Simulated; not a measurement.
Before relaxation, clean slab, lower half held (Hf$_{2}$Pd, I4/mmm (No. 139), (0 0 1) face):

```
CELL_PARAMETERS angstrom
3.29047 0.00000 0.00000
0.00000 3.29047 0.00000
0.00000 0.00000 26.15011
ATOMIC_POSITIONS crystal
Hf 0.50000 0.50000 0.32505
Hf 0.00000 0.00000 0.40129
Pd 0.50000 0.50000 0.46710
Hf 0.00000 0.00000 0.53290
Hf 0.50000 0.50000 0.60914
Pd 0.00000 0.00000 0.67495
```

All numbers below come from an electronic-structure code, DFT PBE, scalar-relativistic, plane waves, PAW. Plane waves to 420 eV, a k mesh through Γ of 9×9×1 on the computed 6-atom cell and Gaussian smearing (0.10 eV); no spin polarisation. The cell repeats along c with a dipole correction in the vacuum.

Atoms 1, 2, 3 (counted from 1) are held. The cell is fixed. Force threshold 0.03 eV/Å.

| step | E − E_final (eV) | largest force (eV/Å) |
| --- | --- | --- |
| 1 | 0.148 | 1.273 |
| 2 | 0.092 | 1.361 |
| 3 | 0.001 | 0.141 |
| 4 | 0.000 | 0.008 |
| 5 | 0.000 | 0.007 |

(1) What is the final structure?

Spin–orbit coupling is left out, which can shift energies with elements as heavy as these.

## Answers

(1)
```yaml
crystal:
  lattice:
    - [3.29047, 0.00000, 0.00000]
    - [0.00000, 3.29047, 0.00000]
    - [0.00000, 0.00000, 26.15011]
  atoms:
    - { symbol: Hf, position: [0.50000, 0.50000, 0.32505] }
    - { symbol: Hf, position: [0.00000, 0.00000, 0.40129] }
    - { symbol: Pd, position: [0.50000, 0.50000, 0.46710] }
    - { symbol: Hf, position: [0.00000, 0.00000, 0.53390] }
    - { symbol: Hf, position: [0.50000, 0.50000, 0.61169] }
    - { symbol: Pd, position: [0.00000, 0.00000, 0.66802] }
```

Wall-clock times: PBE relaxation (6 atoms), 3.3 min; PBE cell relaxation (3 atoms), 5.3 min. They ran on one thread (processor not recorded). The times give a sense of scale, and aren't a controlled comparison. The program was a development build.
